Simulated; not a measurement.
BaMg$_{2}$Sb$_{2}$: pressure coefficient of the gap from its deformation potential

The calculation used DFT LDA, scalar-relativistic, plane waves, PAW. Cutoff 420 eV, mesh 6×6×4 in the first runs.

The relaxed cell is P-3m1 with a = 4.708 Å, c = 7.964 Å. An equation of state gives B0 = 42.6 GPa at V0 = 30.566 Å³/atom, and gaps on the k mesh of 0.766 eV at 29.655 Å³/atom, 0.791 eV at 30.572 Å³/atom, 0.813 eV at 31.489 Å³/atom.

Q: Predict dE_g/dP at zero pressure, and compare with cells relaxed under pressure.

A: A parabola in ln V through the three points has the slope a = dE_g/d ln V = 0.79 eV at V0. Since dP = −B d ln V, dE_g/dP = −a/B = -18.6 meV/GPa. Separate runs under pressure gave gaps (over the zone) of 0.849 eV at -3.00 GPa, 0.791 eV at -0.01 GPa, 0.731 eV at 3.00 GPa, a slope of -19.6 meV/GPa at zero. The two routes agree within 1.0 meV/GPa. Compression narrows this gap. Pressure coefficients of semilocal functionals are as a rule better than their gaps.

Spin-orbit coupling is left out, which matters for the bands of heavy elements.

Cost: 16 of the runs behind this (inputs of 5 atoms) took 20 s to 4.3 min of wall time each (median 28 s), on one thread of Arm Neoverse V2 or Intel Xeon Platinum 8488C (Sapphire Rapids). The hosts were shared with other jobs. The program was a development build.
